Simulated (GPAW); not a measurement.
Here is a GPAW 26.7.0 calculation.

File run.py:

```python
import spglib
from ase import Atoms
from ase.eos import EquationOfState
from ase.io import Trajectory, read
from ase.units import GPa
from gpaw import GPAW, PW

atoms = read('CdSe.cif')
cell, positions, numbers = spglib.find_primitive(
    (atoms.cell[:], atoms.get_scaled_positions(), atoms.numbers), symprec=1e-4)
atoms = Atoms(numbers, cell=cell, scaled_positions=positions, pbc=True)

traj = Trajectory('eos.traj', 'w')
volumes, energies = [], []
for x in [0.94, 0.96, 0.98, 1.0, 1.02, 1.04, 1.06]:
    a = atoms.copy()
    a.set_cell(atoms.cell * x**(1 / 3), scale_atoms=True)
    calc = GPAW(mode=PW(600),
                xc='RPBE',
                kpts={'size': (6, 6, 6), 'gamma': True},
                occupations={'name': 'fermi-dirac', 'width': 0.05},
                nbands=18,
                convergence={'density': 1e-05, 'energy': 1e-05},
                maxiter=150,
                txt=f'eos-{x:.2f}.txt')
    a.calc = calc
    energies.append(a.get_potential_energy(force_consistent=True))
    volumes.append(a.get_volume())
    p = -a.get_stress()[:3].mean() / GPa
    calc.write(f'eos-{x:.2f}.gpw')
    traj.write(a)
    print(f'{x:.2f} {volumes[-1]:10.4f} A^3 {energies[-1]:14.6f} eV {p:9.3f} GPa', flush=True)

v0, e0, B = EquationOfState(volumes, energies, eos='birchmurnaghan').fit()
print(f'V0 = {v0:.4f} A^3, E0 = {e0:.6f} eV, B0 = {B / GPa:.2f} GPa')
```

CdSe.cif

```cif
data_CdSe
_cell_length_a 6.14054240
_cell_length_b 6.14054240
_cell_length_c 6.14054240
_cell_angle_alpha 90.00000000
_cell_angle_beta 90.00000000
_cell_angle_gamma 90.00000000
_space_group_name_H-M_alt 'F-43m'
_space_group_name_Hall 'F -4 2 3'
_space_group_IT_number 216
loop_
_space_group_symop_operation_xyz
'x,y,z'
'y,-x,-z'
'-x,-y,z'
'-y,x,-z'
'x,-y,-z'
'y,x,z'
'-x,y,-z'
'-y,-x,z'
'z,x,y'
'-z,y,-x'
'z,-x,-y'
'-z,-y,x'
'-z,x,-y'
'z,y,x'
'-z,-x,y'
'z,-y,-x'
'y,z,x'
'-x,-z,y'
'-y,z,-x'
'x,-z,-y'
'-y,-z,x'
'x,z,y'
'y,-z,-x'
'-x,z,-y'
'x,y+1/2,z+1/2'
'y,-x+1/2,-z+1/2'
'-x,-y+1/2,z+1/2'
'-y,x+1/2,-z+1/2'
'x,-y+1/2,-z+1/2'
'y,x+1/2,z+1/2'
'-x,y+1/2,-z+1/2'
'-y,-x+1/2,z+1/2'
'z,x+1/2,y+1/2'
'-z,y+1/2,-x+1/2'
'z,-x+1/2,-y+1/2'
'-z,-y+1/2,x+1/2'
'-z,x+1/2,-y+1/2'
'z,y+1/2,x+1/2'
'-z,-x+1/2,y+1/2'
'z,-y+1/2,-x+1/2'
'y,z+1/2,x+1/2'
'-x,-z+1/2,y+1/2'
'-y,z+1/2,-x+1/2'
'x,-z+1/2,-y+1/2'
'-y,-z+1/2,x+1/2'
'x,z+1/2,y+1/2'
'y,-z+1/2,-x+1/2'
'-x,z+1/2,-y+1/2'
'x+1/2,y,z+1/2'
'y+1/2,-x,-z+1/2'
'-x+1/2,-y,z+1/2'
'-y+1/2,x,-z+1/2'
'x+1/2,-y,-z+1/2'
'y+1/2,x,z+1/2'
'-x+1/2,y,-z+1/2'
'-y+1/2,-x,z+1/2'
'z+1/2,x,y+1/2'
'-z+1/2,y,-x+1/2'
'z+1/2,-x,-y+1/2'
'-z+1/2,-y,x+1/2'
'-z+1/2,x,-y+1/2'
'z+1/2,y,x+1/2'
'-z+1/2,-x,y+1/2'
'z+1/2,-y,-x+1/2'
'y+1/2,z,x+1/2'
'-x+1/2,-z,y+1/2'
'-y+1/2,z,-x+1/2'
'x+1/2,-z,-y+1/2'
'-y+1/2,-z,x+1/2'
'x+1/2,z,y+1/2'
'y+1/2,-z,-x+1/2'
'-x+1/2,z,-y+1/2'
'x+1/2,y+1/2,z'
'y+1/2,-x+1/2,-z'
'-x+1/2,-y+1/2,z'
'-y+1/2,x+1/2,-z'
'x+1/2,-y+1/2,-z'
'y+1/2,x+1/2,z'
'-x+1/2,y+1/2,-z'
'-y+1/2,-x+1/2,z'
'z+1/2,x+1/2,y'
'-z+1/2,y+1/2,-x'
'z+1/2,-x+1/2,-y'
'-z+1/2,-y+1/2,x'
'-z+1/2,x+1/2,-y'
'z+1/2,y+1/2,x'
'-z+1/2,-x+1/2,y'
'z+1/2,-y+1/2,-x'
'y+1/2,z+1/2,x'
'-x+1/2,-z+1/2,y'
'-y+1/2,z+1/2,-x'
'x+1/2,-z+1/2,-y'
'-y+1/2,-z+1/2,x'
'x+1/2,z+1/2,y'
'y+1/2,-z+1/2,-x'
'-x+1/2,z+1/2,-y'
loop_
_atom_site_label
_atom_site_type_symbol
_atom_site_symmetry_multiplicity
_atom_site_Wyckoff_symbol
_atom_site_fract_x
_atom_site_fract_y
_atom_site_fract_z
_atom_site_occupancy
Cd1 Cd 4 a 0.0000000000 0.0000000000 0.0000000000 1
Se1 Se 4 d 0.2500000000 0.2500000000 0.7500000000 1
```

Potentials or basis: the program's PAW data sets (release 1.2.1) made for this functional, pw.

Command:

```sh
$ OMP_NUM_THREADS=1 python run.py
```

Estimate the equilibrium volume.

30.88 Å³/atom (rough: see the caveat).

Estimate the bulk modulus.

40 GPa (rough).

Energy against volume, from the lowest point:
| volume (Å³/atom) | energy (meV/atom) |
| --- | --- |
| 27.206 | 68.80 |
| 27.784 | 46.88 |
| 28.363 | 29.75 |
| 28.942 | 16.91 |
| 29.521 | 7.92 |
| 30.100 | 2.38 |
| 30.679 | 0.00 |

Caveat: the minimum lies near or beyond the end of the volumes run.

Cost: the RPBE equation of state behind this (2 atoms in its input) took 56 s of wall time on one thread of Intel Xeon Platinum 8488C (Sapphire Rapids). The host was shared with other jobs, which can slow a run.
